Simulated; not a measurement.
**Fe under compression and expansion**

```cif
data_structure
_symmetry_space_group_name_H-M 'P-1'
_symmetry_Int_Tables_number 2
_cell_length_a 2.4154
_cell_length_b 2.6470
_cell_length_c 4.2731
_cell_angle_alpha 89.958
_cell_angle_beta 89.903
_cell_angle_gamma 63.011
_cell_volume 24.34
loop_
_atom_site_label
_atom_site_type_symbol
_atom_site_symmetry_multiplicity
_atom_site_Wyckoff_symbol
_atom_site_fract_x
_atom_site_fract_y
_atom_site_fract_z
_atom_site_occupancy
Fe1 Fe 2 i 0.86300 0.77052 0.75000 1
```

The runs use the primitive cell with vectors (2.415, 0.000, 0.000), (1.201, 2.359, 0.000), (0.007, 0.000, 4.273) Å, to which the k mesh refers.

The cell is the one relaxed in the Materials Project (mp-1271198), not relaxed further here; entries there can be hypothetical.

The magnetic state is the one reached from the start moments; no search over orders was made, so it needn't be the ground state.

These are results of an electronic-structure code, DFT, PBEsol, PAW with the program's default frozen-core files, scalar-relativistic, not measurements.

For PAW: a Γ-centred 19×17×10 k mesh, Fermi–Dirac smearing of 0.05 eV, cutoff 420 eV, spin-polarised from start moments Fe1 3, Fe2 3 μB; the PAW files were made with PBE, and the program remakes their frozen cores for this functional. Plane-wave (PAW) pressures include the program's estimate of the Pulay term.

The cell above is scaled evenly, with fractional coordinates and shape held.

```
V/V(cell)  V (Å³/atom)  P, PAW (GPa)  moment, PAW (μB)
   0.9400       11.442         -3.42              4.70
   0.9600       11.685         -6.42              4.82
   0.9800       11.929         -8.89              4.95
   0.9900       12.050        -10.00              5.02
   1.0000       12.172        -11.07              5.08
   1.0100       12.294        -12.12              5.13
   1.0200       12.415        -13.18              5.17
   1.0400       12.659        -15.37              5.24
   1.0600       12.902        -17.48              5.28
```

Cost: 9 timed runs behind this (inputs of 2 atoms) needed 2.4 to 3.5 min of wall time each (median 2.6 min), on one thread of Arm Neoverse V1. Launch command: `dft run input.yaml --threads 1 --pin off --max-ram 3072MiB --backend cpu --events-out ev --progress --plain --runs-dir out`. The hosts were shared with other jobs. The program was a development build.
